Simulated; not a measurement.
**Be4Si2H2O9: do the settings matter for the field gradients?**

This input was run with an electronic-structure code:

```yaml
crystal:
  lattice:
    - [4.390462, -7.700415, 0.0]
    - [4.390462, 7.700415, 0.0]
    - [0.0, 0.0, 4.611657]
  atoms:
    - { symbol: Be, position: [0.879715, 0.774883, 0.994224] }
    - { symbol: Be, position: [0.225117, 0.120285, 0.994224] }
    - { symbol: Be, position: [0.120285, 0.225117, 0.494224] }
    - { symbol: Be, position: [0.774883, 0.879715, 0.494224] }
    - { symbol: Be, position: [0.894132, 0.454347, 0.998531] }
    - { symbol: Be, position: [0.545653, 0.105868, 0.998531] }
    - { symbol: Be, position: [0.105868, 0.545653, 0.498531] }
    - { symbol: Be, position: [0.454347, 0.894132, 0.498531] }
    - { symbol: Si, position: [0.209927, 0.438714, 0.997313] }
    - { symbol: Si, position: [0.561286, 0.790073, 0.997313] }
    - { symbol: Si, position: [0.790073, 0.561286, 0.497313] }
    - { symbol: Si, position: [0.438714, 0.209927, 0.497313] }
    - { symbol: H, position: [0.864068, 0.135932, 0.683995] }
    - { symbol: H, position: [0.135932, 0.864068, 0.183995] }
    - { symbol: H, position: [0.801939, 0.198061, 0.196709] }
    - { symbol: H, position: [0.198061, 0.801939, 0.696709] }
    - { symbol: O, position: [0.16374, 0.412824, 0.649663] }
    - { symbol: O, position: [0.587176, 0.83626, 0.649663] }
    - { symbol: O, position: [0.83626, 0.587176, 0.149663] }
    - { symbol: O, position: [0.412824, 0.16374, 0.149663] }
    - { symbol: O, position: [0.168018, 0.25267, 0.145781] }
    - { symbol: O, position: [0.74733, 0.831982, 0.145781] }
    - { symbol: O, position: [0.831982, 0.74733, 0.645781] }
    - { symbol: O, position: [0.25267, 0.168018, 0.645781] }
    - { symbol: O, position: [0.081639, 0.499689, 0.150683] }
    - { symbol: O, position: [0.500311, 0.918361, 0.150683] }
    - { symbol: O, position: [0.918361, 0.500311, 0.650683] }
    - { symbol: O, position: [0.499689, 0.081639, 0.650683] }
    - { symbol: O, position: [0.58568, 0.41432, 0.556565] }
    - { symbol: O, position: [0.41432, 0.58568, 0.056565] }
    - { symbol: O, position: [0.912342, 0.087658, 0.546668] }
    - { symbol: O, position: [0.087658, 0.912342, 0.046668] }
    - { symbol: O, position: [0.754495, 0.245505, 0.055871] }
    - { symbol: O, position: [0.245505, 0.754495, 0.555871] }
kpoints:
  mp_grid: { grid: [3, 3, 5], shift: [0.5, 0.5, 0.5] }
scf:
  occupations: { method: fermi_dirac, width: 0.02 }
  eigensolver: { kind: davidson }
hamiltonian:
  xc: pbe
  pseudopotentials: { kind: paw }
output:
  forces: true
  stress: true
  populations: true
  efg:
    quadrupole_moments_barn: { Be: 0.05288, H: 0.00285783, O: -0.02558 }
    contact_densities: true
```

It converged. Of its output the block on the nuclei alone is shown, without the SCF iterations, energies, forces and stress (one atom of each set):

```
--- PAW observables at the nuclei: V_zz in 10²¹ V/m², potentials from the cell's mean, atoms counted from 1 ---
  atom   1  Be V_zz =    -0.201656   η = 0.5594   by run symmetry: allowed   C_q = -0.2578 MHz
            electrostatic potential = -240.799115 V   contact ρ = 238.495287 e/Å³
  atom   5  Be V_zz =    -0.145514   η = 0.6489   by run symmetry: allowed   C_q = -0.1861 MHz
            electrostatic potential = -240.787369 V   contact ρ = 238.497136 e/Å³
  atom   9  Si V_zz =    +0.446573   η = 0.8145   by run symmetry: allowed
            electrostatic potential = -1355.447532 V   contact ρ = 12802.530881 e/Å³
  atom  13  H  V_zz =    +3.960693   η = 0.0771   by run symmetry: allowed   C_q = +0.2737 MHz
            electrostatic potential = -37.529527 V   contact ρ = 2.992999 e/Å³
  atom  15  H  V_zz =    +3.911132   η = 0.0767   by run symmetry: allowed   C_q = +0.2703 MHz
            electrostatic potential = -37.522406 V   contact ρ = 2.983901 e/Å³
  atom  17  O  V_zz =    -6.561446   η = 0.7128   by run symmetry: allowed   C_q = +4.0584 MHz
            electrostatic potential = -619.738124 V   contact ρ = 2154.026145 e/Å³
  atom  21  O  V_zz =    -6.436849   η = 0.7966   by run symmetry: allowed   C_q = +3.9813 MHz
            electrostatic potential = -619.714482 V   contact ρ = 2153.869156 e/Å³
  atom  25  O  V_zz =    -6.331778   η = 0.7168   by run symmetry: allowed   C_q = +3.9163 MHz
            electrostatic potential = -619.729865 V   contact ρ = 2153.913116 e/Å³
  atom  29  O  V_zz =    +9.193520   η = 0.1824   by run symmetry: allowed   C_q = -5.6864 MHz
            electrostatic potential = -619.529307 V   contact ρ = 2153.982341 e/Å³
  atom  31  O  V_zz =   +11.940047   η = 0.6129   by run symmetry: allowed   C_q = -7.3852 MHz
            electrostatic potential = -619.588092 V   contact ρ = 2153.803294 e/Å³
  atom  33  O  V_zz =   +11.691377   η = 0.6220   by run symmetry: allowed   C_q = -7.2314 MHz
            electrostatic potential = -619.548724 V   contact ρ = 2153.921375 e/Å³
```

Task: Can these gradients be trusted, and how do they compare with a run on standard settings?

Result: They agree with the standard run. Against the standard input the change is `kpoints.mp_grid.shift`: not typed → [0.5, 0.5, 0.5]; `scf.eigensolver.kind`: not typed → davidson. A site carries the number of its first atom; V_zz in 10²¹ V/m².

```csv
site,atom,V_zz standard,η standard,V_zz here,η here
Be1,1,-0.20,0.56,-0.20,0.56
Be5,5,-0.15,0.65,-0.15,0.65
Si,9,0.45,0.81,0.45,0.81
H13,13,3.96,0.08,3.96,0.08
H15,15,3.91,0.08,3.91,0.08
O17,17,-6.56,0.71,-6.56,0.71
O21,21,-6.44,0.80,-6.44,0.80
O25,25,-6.33,0.72,-6.33,0.72
O29,29,9.19,0.18,9.19,0.18
O31,31,11.94,0.61,11.94,0.61
O33,33,11.69,0.62,11.69,0.62
```

All printed values agree. SCF iterations: 8 and 7.

Run times: of two timed runs behind this (inputs of 34 atoms), the shorter took 92 s of wall time and the longer 2 min, on one thread of Arm Neoverse V1. Launch command: `dft run input.yaml --threads 1 --pin off --max-ram 2560MiB --backend cpu --events-out ev --progress --plain --runs-dir out`. The hosts were shared, and the program was a development build.
